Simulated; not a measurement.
YbSi2:

```
CELL_PARAMETERS angstrom
3.77100 0.00000 0.00000
-1.88550 3.26578 0.00000
0.00000 0.00000 4.09800
ATOMIC_POSITIONS crystal
Yb 0.00000 0.00000 0.00000
Si 0.66667 0.33333 0.50000
Si 0.33333 0.66667 0.50000
```

Base run:

* Program: an electronic-structure code
* Functional: LDA
* Potentials or basis: all-electron LAPW, scalar-relativistic
* Cutoff: 251 eV
* Density cutoff: 1002 eV
* Basis error allowed: 0.002 eV/atom
* k mesh: 8 × 8 × 7
* Occupations: fermi-dirac, width 0.05 eV
* Spin: collinear spin, ferromagnetic start
* Starting moments: [1.0, 0.0, 0.0] μB

Its results: pressure 7.9 GPa; net moment 0.00 μB per cell.

Problem. The run is repeated on the same cell with these changes: functional from LDA to PBEsol. What comes out?

Solution. Pressure 11.2 GPa; net moment 0.00 μB per cell.

PBEsol binds less tightly than LDA, so the same cell stands under more pressure.

Caveats: an open f shell can end in a state above the lowest.

Not every run made on this cell is shown here.

Wall time of the runs with 3 atoms in the input: PBEsol single point, 7.4 s on 4 threads of AMD EPYC 9R45 (Zen 5); LDA band structure, 23 s on 4 threads of Arm Neoverse V2. The times give a sense of scale, and aren't a controlled comparison. The hosts were shared, and the program was a development build.
